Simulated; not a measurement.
The system is CaMn2P2.

```
CELL_PARAMETERS angstrom
3.79455 0.00000 0.00000
-1.89728 3.28618 0.00000
0.00000 0.00000 6.78174
ATOMIC_POSITIONS crystal
Mn 0.66667 0.33333 0.38335
Mn 0.33333 0.66667 0.61665
Ca 0.00000 0.00000 0.00000
P 0.33333 0.66667 0.28199
P 0.66667 0.33333 0.71801
```

The cell is a database's computed one.

```yaml
Program: an electronic-structure code
Task: relaxation of cell and atoms
Functional: PBE
Dispersion: D4
Potentials_or_basis: built-in PAW
Cutoff: "420 eV (not typed: the program's choice for these potentials)"
k_mesh: 6 × 6 × 3
Occupations: fermi-dirac, width 0.05 eV
Spin: collinear spin, ferromagnetic start
Starting_moments: "[4.0, 4.0, 0.0, 0.0, 0.0] μB"
```

At the start: volume 16.91 Å³/atom.

**Question.** How do energy, volume and symmetry change on relaxing?

**Answer.** It ends after 6 steps and the volume is 16.32 Å³/atom (-3.5 %); space group P-3m1 (No. 164, to 0.05 Å); moment 3.66 μB per cell.

The path:
```csv
step,energy change (eV),largest force (eV/Å),volume (Å³)
1,0.0000,0.0841,84.57
2,-0.0257,0.2340,81.54
3,-0.0332,0.0486,81.58
4,-0.0335,0.0108,81.61
5,-0.0336,0.0030,81.58
6,-0.0331,0.0030,81.58
```

Final structure:
```yaml
crystal:
  lattice:
    - [3.74766, 0.00000, 0.00000]
    - [-1.87383, 3.24557, 0.00000]
    - [0.00000, 0.00000, 6.70699]
  atoms:
    - { symbol: Mn, position: [0.66667, 0.33333, 0.38367] }
    - { symbol: Mn, position: [0.33333, 0.66667, 0.61633] }
    - { symbol: Ca, position: [0.00000, 0.00000, 0.00000] }
    - { symbol: P, position: [0.33333, 0.66667, 0.28068] }
    - { symbol: P, position: [0.66667, 0.33333, 0.71932] }
```

Caveat: the plane-wave basis is chosen anew once the cell has moved, so the energies of steps on either side of that aren't comparable; only a ferromagnetic start was run, and an antiferromagnetic order may lie lower in energy; pairwise dispersion overbinds metals, which lowers pressure and volume.

The PBE+D4 cell relaxation behind this (5 atoms in its input) took 28 s (wall time) on 2 threads of Arm Neoverse V1, with a peak memory of 0.43 GiB. Command: `dft run input.yaml --threads 2 --pin off --max-ram 5632MiB --backend cpu --events-out ev --progress --plain --runs-dir out`. The host was shared, so the time is rough. The program was a development build.
